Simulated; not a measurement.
A plane-wave DFT run (scalar-relativistic PAW potentials unless the input names others): input and command.

```yaml
crystal:
  lattice:
    - [0.0, 2.5967640545, 2.5005876081]
    - [2.5967640545, 0.0, 2.5005876081]
    - [2.5967640545, 2.5967640545, 0.0]
  atoms:
    - { symbol: B, position: [0.0, 0.0, 0.0] }
    - { symbol: As, position: [0.75, 0.75, 0.75] }
basis:
  ecutwfc: 420
kpoints:
  mp_grid: { grid: [10, 10, 10] }
hamiltonian:
  xc: pbe
scf:
  occupations: { method: gaussian, width: 0.05 }
  max_iter: 2
output:
  forces: true
  eigenvalues: true
  stress: true
```

```bash
dft run input.yaml --threads 2 --pin off --max-ram 5120MiB --backend cpu --events-out ev --progress --plain --runs-dir out
```

Abridged log:
```
Pseudopotentials: kind: paw
Pseudopotential: B, paw, valence charge 3, recommended cutoff 420 eV (normal)
Pseudopotential: As, paw, valence charge 15, recommended cutoff 420 eV (normal)
Functional definition: PBE
Crystal: 2 atoms, lattice volume = 33.724 Å³
Basis set: ecut = 420 eV, 653 PW (Γ), exchange–correlation on 50×50×50 points (8 copies of the dense FFT grid, shifted against one another)
Bands: 13, of which v1, the nominal top of the filled ones, is band 9 counted from 1 (8 counted from 0)
Symmetry: 8 space group operations
Space group: I-4m2 (ITA 119), of the structure as read, at distance tolerance 3.2e-5 Å
k-points: 102 of 1000 (time reversal used)
Initial density: superposition of atomic densities (neutral atoms: chi_scale 0, normalization atom), corrected by the library's trained network
Initial wavefunctions: pseudopotential atomic-orbital guess
Functional: x = pbe(κ = 0.804, μ = 0.21951497), c = pbe(β = 0.06672455)
SCF iter   1: F=—  HF=-5011.720573 eV  |F-HF|=—  |Δ(HF+E_count)|=         —  Δρ=1.37e-3  dr2=6.78e-4  ethr=1.77e-3  ⟨swp⟩=3.8  Hψ=14427  notcnv=0
SCF iter   2: F=—  HF=-5011.720611 eV  |F-HF|=—  |Δ(HF+E_count)|=   3.73e-5  Δρ=5.59e-4  dr2=9.42e-5  ethr=3.77e-6  ⟨swp⟩=3.0  Hψ=7223  notcnv=0
```

**Question.** What is wrong with this input?

**Answer.** The fault is too few SCF iterations (scf.max_iter: not typed → 2, the first being the value of the sound run). Setting it back cures it. The log, from which this was withheld above, says: «Error: did not converge after 2 iterations: dr2 = 9.42e-5 (threshold 1.00e-7), under the density mixer `msr1`, which `scf.mixing.algorithm: auto` chose by the deck's other keys (type `scf.mixing.algorithm: msr1` to keep it); raise `scf.max_iter`, which need not help a stalled SCF, or adjust the mixing (`scf.mixing`) or, under a smearing, its width (`scf.occupations.width` …» The run stopped without converging. A reference run from the same start on usual settings converged with pressure -16.82 GPa, largest force 0.000 eV/Å, gap on the mesh 0.89 eV.

Time: 0.81 s on 2 threads of Intel(R) Xeon(R) 6975P-C (Granite Rapids) (shared host), peak memory 0.34 GiB.